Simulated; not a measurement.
# MoPt (P-6m2): notebook, part 2 of 2

The steps go on from the part before.

### Step 5. Relaxation of cell and atoms, RPBE

input.yaml reads:

```yaml
crystal:
  lattice:
    - [2.8214747274, 0.0, 0.0]
    - [-1.4107373637, 2.44346879, 0.0]
    - [0.0, 0.0, 4.527088]
  atoms:
    - { symbol: Pt, position: [0.3333333333, 0.6666666667, 0.5] }
    - { symbol: Mo, position: [0.6666666667, 0.3333333333, 0.0] }
hamiltonian:
  xc: rpbe
  pseudopotentials: { kind: paw }
kpoints:
  mp_grid: { grid: [11, 11, 6] }
scf:
  occupations: { method: fermi_dirac, width: 0.05 }
output:
  forces: true
  stress: true
  eigenvalues: true
  write_density: true
  write_potential: true
  elf: true
  volumetric_format: npy
relax:
  f_tol: 0.01
  max_steps: 40
  cell: { stress_tol: 0.05 }
```

Potentials or basis: built-in PAW.

Launch:

```sh
dft run input.yaml --threads 2 --pin off --max-ram 5632MiB --backend cpu --events-out ev --progress --plain --runs-dir out
```

Standard output:

```text
Warning: RAYON_NUM_THREADS=2 ignored (pool sized by the plan → 2); use --threads N
Engine: dft, aarch64-unknown-linux-gnu
Pseudopotentials: kind: paw
Pseudopotential: Pt, paw, valence charge 18, recommended cutoff 420 eV (normal), Pt.paw
Pseudopotential: Mo, paw, valence charge 14, recommended cutoff 420 eV (normal), Mo.paw
Functional definition: RPBE
  parameter kappa = 0.804
  parameter beta = 0.06672455060314922
  exchange = rpbe_x(kappa = kappa, mu = beta*pi^2/3)
  correlation = pbe_c(beta = beta)
Crystal: 2 atoms, lattice volume = 31.211 Å³
Basis set: ecut = 420 eV, 615 PW (Γ), exchange–correlation on 40×40×64 points (8 copies of the dense FFT grid, shifted against one another)
Bands: 20, of which v1, the nominal top of the filled ones, is band 16 counted from 1 (15 counted from 0)
Symmetry: 12 space group operations
Space group: P-6m2 (ITA 187), of the structure as read, at distance tolerance 3.1e-5 Å
k-points: 64 of 726 (time reversal used)
Non-local potential: Pt, projectors of the file, l = 0: 3, l = 1: 2, l = 2: 2, l = 3: 1
Non-local potential: Mo, projectors of the file, l = 0: 3, l = 1: 2, l = 2: 2, l = 3: 1
PAW form: soft (Blöchl's): semilocal exchange-correlation on the pseudo side does not see the compensation charge
PAW frozen core: Pt, regenerated for the run's functional, and the local potential with it (the file was generated under x = pbe(κ = 0.804, μ = 0.2195149727645171), c = pbe(β = 0.06672455060314922))
PAW frozen core: Mo, regenerated for the run's functional, and the local potential with it (the file was generated under x = pbe(κ = 0.804, μ = 0.2195149727645171), c = pbe(β = 0.06672455060314922))
PAW one-centre angular grid: Pt, 590 points (default); XC on 64 Gauss nodes
PAW one-centre angular grid: Mo, 590 points (default); XC on 64 Gauss nodes
Initial density: superposition of atomic densities (neutral atoms: chi_scale 0, normalization atom), corrected by the library's trained network
Initial wavefunctions: pseudopotential atomic-orbital guess
Functional: x = rpbe, c = pbe(β = 0.06672455060314922)
SCF iter   1: F=—  HF=-17500.132589 eV  |F-HF|=—  |Δ(HF+E_count)|=         —  Δρ=1.01e-2  dr2=2.55e-2  ethr=1.77e-3  ⟨swp⟩=4.8  Hψ=5155  notcnv=0
preconditioner: auto → none  [metal: Δε(μ)=0.083 eV  Ē_g=6.152 eV  σ=0.050 eV  W_gap=0.39  n_scr=8 (ndim 8)  ℏωp=26.6 eV  f_vac=0.000  D(μ)=1.13/eV (n_scr^D=2)  sad-step TF]
SCF iter   2: F=—  HF=-17500.134840 eV  |F-HF|=—  |Δ(HF+E_count)|=   2.25e-3  Δρ=6.29e-3  dr2=1.60e-2  ethr=7.98e-5  ⟨swp⟩=1.1  Hψ=1798  notcnv=0
SCF iter   3: F=—  HF=-17500.134372 eV  |F-HF|=—  |Δ(HF+E_count)|=   4.68e-4  Δρ=5.99e-4  dr2=1.57e-4  ethr=5.01e-5  ⟨swp⟩=1.0  Hψ=1280  notcnv=0
SCF iter   4: F=—  HF=-17500.134385 eV  |F-HF|=—  |Δ(HF+E_count)|=   1.37e-5  Δρ=1.35e-4  dr2=4.32e-6  ethr=4.92e-7  ⟨swp⟩=2.0  Hψ=1674  notcnv=0
SCF iter   5: F=—  HF=-17500.134388 eV  |F-HF|=—  |Δ(HF+E_count)|=   2.49e-6  Δρ=3.20e-5  dr2=2.40e-7  ethr=1.35e-8  ⟨swp⟩=2.0  Hψ=2102  notcnv=0
SCF iter   6: F=-17500.134388 eV  HF=-17500.134388 eV  |F-HF|=4.25e-9  |Δ(HF+E_count)|=   4.31e-8  Δρ=5.76e-6  dr2=8.47e-9  ethr=3.13e-10  ⟨swp⟩=7.7  Hψ=7668  notcnv=0
SCF 1 converged in 6 iterations: F = -17500.134388 eV  dr2 = 8.47e-9
relax step   1: F+E_penalty+E_count = -17500.13438783 eV  Δ(F+E_penalty+E_count) = +0.000e0 eV  max|allowed force component| = 4.626e-17 eV/Å  Δτ_max = 0.0000 Å  P = +1.888 GPa  Ω = 31.211 Å³  (6 SCF iters, dr2 threshold 1.00e-7 eV, accepted)
Crystal: 2 atoms, lattice volume = 31.907 Å³
Initial density: handed on by an earlier stage of this run
Initial wavefunctions: those handed on with the density
[... 39 lines left out ...]
SCF iter   1: F=—  HF=-17500.136091 eV  |F-HF|=—  |Δ(HF+E_count)|=         —  Δρ=3.61e-5  dr2=3.24e-8  ethr=2.10e-8  ⟨swp⟩=3.1  Hψ=8725  notcnv=0
preconditioner: auto → none  [metal: Δε(μ)=0.074 eV  Ē_g=6.071 eV  σ=0.050 eV  W_gap=0.33  n_scr=8 (ndim 8)  ℏωp=26.5 eV  f_vac=0.000  D(μ)=1.31/eV (n_scr^D=8)]
SCF iter   2: F=—  HF=-17500.136087 eV  |F-HF|=—  |Δ(HF+E_count)|=   4.03e-6  Δρ=1.73e-5  dr2=6.24e-9  ethr=1.01e-10  ⟨swp⟩=2.5  Hψ=2295  notcnv=0
SCF iter   3: F=—  HF=-17500.136087 eV  |F-HF|=—  |Δ(HF+E_count)|=   1.57e-7  Δρ=1.96e-6  dr2=1.76e-10  ethr=1.95e-11  ⟨swp⟩=2.0  Hψ=2112  notcnv=0
iter 4 did not close the SCF: its close was put off for the readings that it lacked (scf_convergence_deferred on its scf_iter line)
SCF iter   4: F=-17500.136087 eV  HF=-17500.136087 eV  |F-HF|=6.91e-11  |Δ(HF+E_count)|=   1.94e-9  Δρ=4.36e-7  dr2=9.36e-12  ethr=1.00e-12  ⟨swp⟩=2.7  Hψ=2336  notcnv=0
iter 5 did not close the SCF: its close was put off for the readings that it lacked (scf_convergence_deferred on its scf_iter line)
SCF iter   5: F=-17500.136087 eV  HF=-17500.136087 eV  |F-HF|=3.64e-12  |Δ(HF+E_count)|=  8.00e-11  Δρ=5.97e-8  dr2=3.73e-13  ethr=1.00e-12  ⟨swp⟩=1.0  Hψ=1280  notcnv=0
iter 6 did not close the SCF: its close was put off for the readings that it lacked (scf_convergence_deferred on its scf_iter line)
SCF iter   6: F=-17500.136087 eV  HF=-17500.136087 eV  |F-HF|=7.28e-12  |Δ(HF+E_count)|=  7.28e-12  Δρ=8.44e-9  dr2=1.38e-14  ethr=1.00e-12  ⟨swp⟩=1.0  Hψ=1280  notcnv=0
iter 7 did not close the SCF: its close was put off for the readings that it lacked (scf_convergence_deferred on its scf_iter line)
SCF iter   7: F=-17500.136087 eV  HF=-17500.136087 eV  |F-HF|=1.46e-11  |Δ(HF+E_count)|=  7.28e-12  Δρ=1.87e-9  dr2=7.96e-16  ethr=1.00e-12  ⟨swp⟩=1.0  Hψ=1280  notcnv=0
SCF iter   8: F=-17500.136087 eV  HF=-17500.136087 eV  |F-HF|=0.00e0  |Δ(HF+E_count)|=  7.28e-12  Δρ=7.38e-10  dr2=5.89e-17  ethr=1.00e-12  ⟨swp⟩=2.0  Hψ=3478  notcnv=0
SCF 5 converged in 8 iterations: F = -17500.136087 eV  dr2 = 5.89e-17
relax step   5: F+E_penalty+E_count = -17500.13608705 eV  Δ(F+E_penalty+E_count) = -1.015e-4 eV  max|allowed force component| = 6.939e-17 eV/Å  Δτ_max = 0.0000 Å  P = -0.007 GPa  Ω = 31.435 Å³  stress off target by 8.25e-3 GPa  SCF on the basis re-selected at this cell (its energy is not comparable with the rows above)  (8 SCF iters)
basis re-selected at this cell: Δ(F+E_penalty+E_count) = -1.015e-4 eV, ΔP = -0.002 GPa vs the last step (what re-selecting the basis moved, of the pressure what is left beyond the Pulay correction that the steps carried, after the strain that the cell walked since its last selection, with what the two solves' SCF thresholds leave and, on support functions, any second-order correction that the steps lacked; it is no measure of the basis error at this ecutwfc). This SCF's stress stands 8.25e-3 GPa from its target on what of the cell is left free (relax.cell.stress_tol is 5.00e-2 GPa) and its largest allowed force component is 6.94e-17 eV/Å (relax.f_tol is 1.00e-2 eV/Å): within both
SCF converged after 8 iterations
Free energy (F): -17500.136087 eV
Harris-Foulkes:  -17500.136087 eV  (|F-HF|=0.00e0)
Internal energy: -17500.125042 eV  (E = F + TS)
E sigma→0 (E₀):  -17500.130565 eV
Entropy (-TS):   -0.011045 eV (-5.522 meV/atom)
Fermi energy:    21.855355 eV
--- Per-component energies (eV) ---
  E_band       = -207.049585
  E_kinetic    = 1077.119556
  E_local      = -2377.558244  (includes V_loc(G=0)·N_el)
  E_nonlocal   = 339.432876
  E_hartree    = 857.989511
  E_xc         = -445.775669
  E_vxc        = -531.843192  (∫ρ·V_xc dr)
  E_paw        = -12675.067964  (= ΣΔE_a)
  E_vpaw       = -430.179856  (= ΣTr[D̂ρ^β])
  E_aug_tail   = 0.000253  (compensation charges beyond the density's cutoff)
  E_ewald      = -4276.136957
  E_core_change = -0.128404  (= ΣΔE_core)
  E_smearing   = -0.011045  (= −TS)
  E_closure    = 0.000000  (closes the sum)
  Σ components = -17500.136087   (vs F -17500.136087, Δ=0.00e0)
--- Forces (eV/Å), atoms counted from 1 ---
  atom   1  Pt     0.00000000     0.00000000     0.00000000
  atom   2  Mo    -0.00000000    -0.00000000     0.00000000
  max |Σ_I F_I| component: 9.25e-18 eV/Å
--- Stress (GPa, compression-positive) ---
       -0.008249      -0.000000      -0.000000
        0.000000      -0.008249      -0.000000
       -0.000000      -0.000000      -0.003141
  P = ⅓ Tr σ = -0.0065 GPa (-0.065 kbar)
--- Band table (eV; the first three rows and the last of 64) ---
  k-point 0: bands = ["-77.0491", "-39.3382", "-31.4119", "-31.0705", "-31.0705", "-13.5061", "-12.8018", "-12.8018", "12.7211", "15.5887", "18.1573", "18.1573", "19.3891", "19.5405", "19.5405", "21.1644", "21.1644", "22.1164", "23.9265", "23.9265"]
  k-point 1: bands = ["-77.0491", "-39.3387", "-31.4101", "-31.0704", "-31.0704", "-13.5135", "-12.8019", "-12.8019", "12.9597", "15.6929", "18.1164", "18.1164", "19.1710", "19.4765", "19.4765", "21.3241", "21.3248", "21.3248", "23.9349", "23.9349"]
  k-point 2: bands = ["-77.0491", "-39.3399", "-31.4063", "-31.0704", "-31.0704", "-13.5284", "-12.8022", "-12.8022", "13.5255", "16.0002", "18.0512", "18.0512", "18.4257", "19.3333", "19.3333", "20.1721", "21.6916", "21.6916", "23.8976", "23.8976"]
  k-point 63: bands = ["-77.0304", "-39.1707", "-31.3683", "-31.3031", "-31.2467", "-13.5874", "-13.3960", "-13.3455", "16.5721", "16.6889", "17.2564", "17.4749", "18.1413", "19.9890", "20.7712", "21.4607", "22.1385", "24.0112", "27.5159", "29.2222"]
--- Relaxed structure (4 steps of the walk, 3 accepted, 1 SCFs on fresh bases) ---
  F+E_penalty+E_count = -17500.13608705 eV   max|allowed force component| = 6.939e-17 eV/Å   (the final SCF, on the basis selected at the relaxed cell)
  cell:  # Å, volume = 31.4351 Å³
    - [2.824195712618656, 0.0, 0.0]
    - [-1.412097856309328, 2.4458252323868517, 0.0]
    - [0.0, 0.0, 4.550877973151194]
  atoms:
    - { symbol: Pt, position: [0.33333333333333337, 0.6666666666666667, 0.5] }
    - { symbol: Mo, position: [0.6666666666666667, 0.33333333333333326, 0.0] }
```

rho_z.tsv:

```text
# z_ang	rho[e/angstrom^3]
# format = dft-planar-average/11
# lattice	2.824195713	0.000000000	0.000000000
# lattice	-1.412097856	2.445825232	0.000000000
# lattice	0.000000000	0.000000000	4.550877973
# sites	2
# site	78	0.000000000	1.630550155	2.275438987
# site	42	1.412097856	0.815275077	0.000000000
0.000000	1.644695e0
0.142215	1.581370e0
0.284430	1.392342e0
0.426645	1.103148e0
0.568860	7.874945e-1
0.711075	5.304964e-1
[... 24 lines left out ...]
4.266448	1.392342e0
4.408663	1.581370e0
```

v_z.tsv:

```text
# z_ang	v_es[eV]	v_tot[eV]
# format = dft-planar-average/11
# xc	rpbe
# density_cutoff_ev	1680
# datasets	Pt=:simpson_from_first_knot:soft:shift=325097	Mo=:simpson_from_first_knot:soft:shift=338937
# lattice	2.824195713	0.000000000	0.000000000
# lattice	-1.412097856	2.445825232	0.000000000
# lattice	0.000000000	0.000000000	4.550877973
# sites	2
# site	78	0.000000000	1.630550155	2.275438987
# site	42	1.412097856	0.815275077	0.000000000
0.000000	-2.092275e0	-1.781955e1
0.142215	-1.249655e0	-1.679136e1
0.284430	1.165896e0	-1.381644e1
0.426645	4.836100e0	-9.248411e0
0.568860	9.233515e0	-3.744255e0
0.711075	1.364214e1	1.760361e0
[... 24 lines left out ...]
4.266448	1.165896e0	-1.381644e1
4.408663	-1.249655e0	-1.679136e1
```

Run time: 9.9 s. Hardware: 2 threads of Arm Neoverse V2, shared host; peak memory 0.35 GiB.

Results:

| Quantity | Value |
| --- | --- |
| Free energy | -17500.1361 eV |
| Relaxed volume | 15.72 Å³/atom |
| Relaxed cell | a = 2.824 Å, b = 2.824 Å, c = 4.551 Å, α = 90.00°, β = 90.00°, γ = 120.00° |
| Space group after relaxing (to 0.05 Å) | P-6m2 (No. 187) |
| Energy gained by relaxing | 0.8 meV/atom |
| Ionic steps | 4 |
| Pressure after relaxing | 0.0 GPa |
| Band gap on the k mesh | none (metal or under the smearing width) |

The path:
```tsv
step	energy change (eV)	largest force (eV/Å)	volume (Å³)
1	0.0000	0.0000	31.21
2	-0.0016	0.0000	31.44
3	-0.0016	0.0000	31.44
4	-0.0017	0.0000	31.44
```

Final structure:
```
CELL_PARAMETERS angstrom
2.82420 0.00000 0.00000
-1.41210 2.44583 0.00000
0.00000 0.00000 4.55088
ATOMIC_POSITIONS crystal
Pt 0.33333 0.66667 0.50000
Mo 0.66667 0.33333 0.00000
```

Levels at points of the mesh, in eV from the Fermi level:
```tsv
k point	band 14	band 15	band 16	band 17	band 18	band 19
(0.00, 0.00, 0.00)	-2.31	-2.31	-0.69	-0.69	0.26	2.07
(0.00, 0.00, -0.50)	-2.60	-2.60	-2.06	0.05	0.05	1.99
```

Caveat: the plane-wave basis is chosen anew once the cell has moved, so the energies of steps on either side of that aren't comparable; the PAW data sets come from PBE, with cores solved anew for the run's functional, which leaves a small shift of forces and pressure. The run has no spin-orbit coupling, so splittings on Pt are missing.

### Step 6. The runs side by side

| level | gap on the mesh (eV) | pressure (GPa) | relaxed volume (Å³/atom) |
| --- | --- | --- | --- |
| LDA | none | 0.0 | 14.72 |
| PBE | none | 0.0 | 15.49 |
| PBEsol | none | 0.0 | 14.98 |
| RPBE | none | 0.0 | 15.72 |

Alike in all rows: task relaxation of cell and atoms; potentials or basis built-in PAW; no spin polarisation; cell relaxed; k mesh 11 × 11 × 6; cutoff (eV) 420; smearing fermi-dirac 0.05 eV.

Caveats: the plane-wave basis is chosen anew once the cell has moved, so the energies of steps on either side of that aren't comparable; the PAW data sets come from PBE, with cores solved anew for the run's functional, which leaves a small shift of forces and pressure (some runs).

Absolute energies hang on the potentials; compare differences alone.
